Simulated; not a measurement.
**CsCl: a trigonal deformation path**

The task here is to estimate one member of a computed series from the others.

Method: DFT r2SCAN, scalar-relativistic, plane waves, PAW.

**The starting structure**

It takes space group Fm-3m (No. 225, cubic). Conventional cell: a = 7.020 Å, b = 7.020 Å, c = 7.020 Å, α = 90.00°, β = 90.00°, γ = 90.00°. Cs (site symmetry m-3m) has 6 Cl at 3.51 Å in its first shell of neighbours. Cl (site symmetry m-3m) has 6 Cs at 3.51 Å in its first shell of neighbours.

Structure file:

```
CELL_PARAMETERS angstrom
0.00000 3.51000 3.51000
3.51000 0.00000 3.51000
3.51000 3.51000 0.00000
ATOMIC_POSITIONS crystal
Cs 0.00000 0.00000 0.00000
Cl 0.50000 0.50000 0.50000
```

The cell is taken as given, not relaxed at this level.

Set-up of the first run:

input.yaml

```yaml
crystal:
  lattice:
    - [0.0, 3.51, 3.51]
    - [3.51, 0.0, 3.51]
    - [3.51, 3.51, 0.0]
  atoms:
    - { symbol: Cs, position: [0.0, 0.0, 0.0] }
    - { symbol: Cl, position: [0.5, 0.5, 0.5] }
basis:
  ecutwfc: 500
kpoints:
  mp_grid: { grid: [6, 6, 6] }
hamiltonian:
  xc: r2scan
scf:
  occupations: { method: gaussian, width: 0.05 }
output:
  forces: true
  stress: true
  eigenvalues: true
```

On the command line:

```bash
$ dft run input.yaml --threads 1 --pin off --max-ram 2560MiB --backend cpu --events-out ev --progress --plain --runs-dir out
```

Steps of the session up to this table: Zero of the scan; ρ = 0.500; At ρ = 2.000; ρ = 0.710; At ρ = 1.410; Point ρ = 0.600; Point ρ = 0.850; At ρ = 1.200; Point ρ = 1.700; Point ρ = 0.930; ρ = 1.080.

One table of the session follows, with a row left open; its other results are not shown here.

It belongs to the step «The scan collected». 

```
    ρ  ΔE (meV/atom)  pressure (GPa)  gap on the mesh (eV)
0.500           60.1            -2.2                  5.14
0.600           56.1            -1.7                  5.13
0.710           37.4            -1.0                  5.19
0.850           11.7            -0.3                  5.36
0.930            2.7            -0.1                  5.44
1.000            0.0            -0.1                  5.47
1.080            3.9            -0.1                  5.43
1.200           26.6            -0.4                  5.23
1.410              ?               ?                     ?
1.700          398.4            -1.8                  3.06
2.000          831.8            -2.0                  1.37
```

Estimate the missing values for ρ = 1.410.

Worked estimate for «ΔE (meV/atom)». A straight line through the neighbours (1.200, 26.6) and (1.700, 398.4) gives 26.6 + (398.4 − 26.6) × (1.410 − 1.200) / (1.700 − 1.200) = 182.8; a parabola fitted to 4 rows on both sides gives 129.4.

**Answer.** ΔE (meV/atom): 125.4; pressure (GPa): -1.1; gap on the mesh (eV): 4.50. In «ΔE (meV/atom)» the line misses by +57.4 and the parabola by +4.0.

Timing: 11 of the runs behind this (r2SCAN single point; inputs of 2 atoms) took 4.1 to 7.5 s of wall time each (median 6.3 s), on one thread of Arm Neoverse V1 or Intel Xeon Platinum 8259CL (Skylake/Cascade Lake). The hosts were shared with other jobs. The program was a development build.
